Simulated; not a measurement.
A surface is cut from this relaxed crystal of Al₃Ir:

```
Al Ir
1.0
     4.29752    0.00000    0.00000
    -2.14876    3.72176    0.00000
     0.00000    0.00000    7.79540
Al Ir
6 2
Direct
  0.00000 0.00000 0.25000
  0.00000 0.00000 0.75000
  0.33333 0.66667 0.57895
  0.66667 0.33333 0.07895
  0.66667 0.33333 0.42105
  0.33333 0.66667 0.92105
  0.33333 0.66667 0.25000
  0.66667 0.33333 0.75000
```

Miller indices refer to the conventional cell of P6_3/mmc (No. 194), a = 4.298 Å, b = 4.298 Å, c = 7.795 Å, α = 90.00°, β = 90.00°, γ = 120.00°.

The (100) slab of 9 planes, 9.9 Å thick with 15 Å of vacuum as cut; outer planes Al2Ir (top) and Al (bottom).

Theory: DFT PBE, scalar-relativistic, plane waves, PAW. Cutoff 420 eV; k points 8×5×1 on the computed 24-atom cell (Γ-centred); Gaussian smearing, width 0.10 eV; no spin polarisation. A dipole correction removes the field between periodic images along c.

The work function is left out: read from the slab's Fermi level and from the bulk's it differs by over 0.3 eV, so the slab is too thin for it. The slab's inner planes relax by over 3 % too, so it holds no bulk-like region.

With the atoms at the bulk's places:

| Item | Value |
| --- | --- |
| Surface energy (mean of both faces) | 1.68 J/m² |
| Dipole of the slab along +c, per cell | 0.0148 e·Å |

Q: What changes when all atoms relax?

A: The energy falls by 0.211 J/m² a face, and the largest move is 0.30 Å.

```
Surface energy (mean of both faces)   : 1.46 J/m²
Dipole of the slab along +c, per cell : 0.0208 e·Å
```

```
plane (bottom to top)  atoms  spacing to next, bulk (Å)  relaxed (Å)  change (%)  rumpling (Å)
                    1    Al2                      1.241        1.336        +7.7         0.288
                    2  Al2Ir                      1.241        1.258        +1.4         0.166
                    3  Al2Ir                      1.241        1.242        +0.1         0.018
                    4    Al2                      1.241        1.235        -0.5         0.123
                    5  Al2Ir                      1.241        1.292        +4.1         0.039
                    6  Al2Ir                      1.241        1.152        -7.1         0.225
                    7    Al2                      1.241        1.467       +18.3         0.073
                    8  Al2Ir                      1.241        0.916       -26.2         0.312
                    9  Al2Ir                                                             0.143
```

With no bulk-like middle, the error of these values can't be bounded. Other terminations of this plane can be more stable.

Spin-orbit coupling is left out, which matters for the bands of heavy elements. Al3Ir comes from a database of computed cells and wasn't matched to a measured crystal.

γ = (E_slab − N·E_bulk)/2A = 6.126 eV / (2 × 33.50 Å²) = 91.4 meV/Å² = 1.46 J/m², with N = 24 atoms. The top two spacings change in opposite senses (-26.2 and +18.3 %). The top plane, flat in the bulk, buckles with Al 0.14 Å above Ir. The faces differ by 0.11 eV because the slab carries a dipole: a dipole layer of p per area A shifts the vacuum level by e·p/(ε0·A) = 180.95 V·Å × 0.0208 e·Å / 33.50 Å² = 0.11 eV.

Wall-clock times, where recorded: PBE cell relaxation (8 atoms), 8.2 s; PBE single point (2 runs, 8 to 24 atoms), 3.9 to 18 s each; PBE relaxation (24 atoms), 2.3 min. They ran on 4 threads of Intel Xeon Platinum 8559C (Emerald Rapids). Launch command: `dft run input.yaml --threads 4 --pin off --max-ram 10240MiB --backend cpu --events-out ev --progress --plain --runs-dir out`. The times give a sense of scale, and aren't a controlled comparison. The hosts were shared, so the times are rough. The program was a development build.
